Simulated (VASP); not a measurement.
CaFeO2, 8 atoms in the cell. Symmetry: P4/mmm, No. 123, tetragonal system. The conventional cell has a = 3.891 Å, b = 3.891 Å, c = 3.354 Å, α = 90.00°, β = 90.00°, γ = 90.00°. Around Ca (site symmetry 4/mmm) lie 8 O at 2.57 Å. Fe (site symmetry 4/mmm) is surrounded by 4 O at 1.95 Å. O (site symmetry mmm) is surrounded by 2 Fe at 1.95 Å. 

* Program: VASP 6.6.1
* Task: single point
* Functional: PBEsol
* Potentials or basis: VASP PAW PBE potentials, release 64 (Ca_sv, Fe, O)
* Cutoff: 520 eV
* k mesh: 5 × 5 × 3
* Occupations: gaussian, width 0.05 eV
* Spin: collinear spin, twin_end start
* Starting moments: [-0.01, -0.01, 3.57, 3.57, 0.13, 0.13, 0.13, 0.13] μB
* Hubbard terms: Fe d U = 4.0 eV
* Dipole correction: no
* Further INCAR settings: ALGO = Fast; EDIFF = 1e-06; NBANDS = 44

Potentials or basis: VASP PAW PBE potentials, release 64 (Ca_sv, Fe, O).

Launch:

```console
$ cat potpaw_PBE.64/Ca_sv/POTCAR potpaw_PBE.64/Fe/POTCAR potpaw_PBE.64/O/POTCAR > POTCAR
$ mpirun -np 1 vasp_std > vasp.out
```

Hardware: 1 thread of Intel(R) Xeon(R) 6975P-C (Granite Rapids), with other jobs on the host.

Problem. How long does it take, and how much memory?

Solution. Run time: 2.1 min on 1 thread of Intel(R) Xeon(R) 6975P-C (Granite Rapids), with other jobs on the host, peak memory 0.28 GiB. Counts: scf iterations 30, k points 12.
